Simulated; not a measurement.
Crystal: EuMg2Sb2.

```
Eu Sb Mg
1.0
     4.69500    0.00000    0.00000
    -2.34750    4.06599    0.00000
     0.00000    0.00000    7.72400
Eu Sb Mg
1 2 2
Cartesian
  0.0000 0.0000 0.0000
  0.0000 2.7107 1.9534
  2.3475 1.3553 5.7706
  2.3475 1.3553 2.8517
  0.0000 2.7107 4.8723
```

* Program: an electronic-structure code
* Task: relaxation of cell and atoms
* Functional: PBE
* Dispersion: D3(BJ)
* Potentials or basis: built-in PAW
* Cutoff: 420 eV (not typed: the program's choice for these potentials)
* k mesh: 7 × 7 × 4
* Occupations: fermi-dirac, width 0.05 eV
* Spin: collinear spin, ferromagnetic start
* Starting moments: [7.0, 0.0, 0.0, 0.0, 0.0] μB

At the start: volume 29.49 Å³/atom.

Question: How do energy, volume and symmetry change on relaxing?

Answer: It ends after 5 steps and the volume is 28.18 Å³/atom (-4.4 %); space group P-3m1 (No. 164, to 0.05 Å); moment 7.00 μB per cell.

The path:
```
step  energy change (eV)  largest force (eV/Å)  volume (Å³)
   1              0.0000                0.1210       147.45
   2             -0.0422                0.0970       140.18
   3             -0.0451                0.0513       140.69
   4             -0.0455                0.0030       140.91
   5             -0.0441                0.0029       140.91
```

Final structure:
```cif
data_structure
_symmetry_space_group_name_H-M 'P 1'
_symmetry_Int_Tables_number 1
_cell_length_a 4.6567
_cell_length_b 4.6567
_cell_length_c 7.5033
_cell_angle_alpha 90.000
_cell_angle_beta 90.000
_cell_angle_gamma 120.000
_cell_volume 140.91
loop_
_atom_site_label
_atom_site_type_symbol
_atom_site_fract_x
_atom_site_fract_y
_atom_site_fract_z
_atom_site_occupancy
Eu1 Eu 0.00000 0.00000 0.00000 1
Sb1 Sb 0.33333 0.66667 0.24724 1
Sb2 Sb 0.66667 0.33333 0.75276 1
Mg1 Mg 0.66667 0.33333 0.36803 1
Mg2 Mg 0.33333 0.66667 0.63197 1
```

Caveat: the plane-wave basis is chosen anew once the cell has moved, so the energies of steps on either side of that aren't comparable; a cell with one magnetic atom can't hold antiferromagnetic order, which such compounds often take; without U or exact exchange the f levels are misplaced, which can close gaps and shift moments and volumes; pairwise dispersion overbinds metals, which lowers pressure and volume.

Cost: the PBE+D3(BJ) cell relaxation behind this (5 atoms in its input) took 40 s (wall time) on 2 threads of Intel Xeon 6975P-C (Granite Rapids), with a peak memory of 0.67 GiB. The command was `dft run input.yaml --threads 2 --pin off --max-ram 5632MiB --backend cpu --events-out ev --progress --plain --runs-dir out`. The host was shared, and the program was a development build.
